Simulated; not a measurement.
# Structures of V2O5: which is lowest?

Plane-wave DFT with scalar-relativistic PAW potentials, cutoff 420 eV, Γ-centred meshes chosen by cell and gap, Gaussian smearing with energies taken to zero width. Every cell was relaxed (cell and atoms) in a run of its own, within the symmetry of its start. Functional: PBE.

Relaxed structures (starts from databases or built by putting these elements on another compound's sites):
A. Pmmn, 14 atoms in the computed cell, a = 3.566 Å, b = 11.514 Å, c = 4.866 Å; sites (symmetry × multiplicity) V m.. × 4, O m.. × 4 + m.. × 4 + mm2 × 2; start: database
B. C2/m, 7 atoms in the computed cell, a = 11.107 Å, b = 2.899 Å, c = 6.116 Å, β = 93.1°; sites (symmetry × multiplicity) V m × 4, O 2/m × 2 + m × 4 + m × 4; start: database

Q: Rank them by energy. Could pressure change the order?

A:
| structure | group | E − E(lowest) (meV/atom) | V (Å³/atom) | gap on mesh (eV) |
| --- | --- | --- | --- | --- |
| A | Pmmn | 0.0 | 14.27 | 2.05 |
| B | C2/m | 165 | 14.05 | 1.42 |

A is lowest, 165 meV/atom under B. The two lowest differ in volume by under 3 %, too little for a first-order estimate of what pressure does to that pair (other pairs aren't weighed here); with rigid cells even 3 % in favour of the higher one would need about 62 GPa. Other structures may lie lower than all of these, and vibrations aren't counted.

Each cell of V2O5 holds layers, and where no dispersion correction was added their binding is poorly described.

Of two timed runs behind this (PBE cell relaxation; inputs of 7 to 14 atoms), the shorter took 8.6 min of wall time and the longer 9.3 min, on one thread of Intel Xeon Platinum 8488C (Sapphire Rapids). Launch command: `dft run input.yaml --threads 1 --pin off --max-ram 2560MiB --backend cpu --events-out ev --progress --plain --runs-dir out`. The hosts were shared, so the times are rough. The program was a development build.
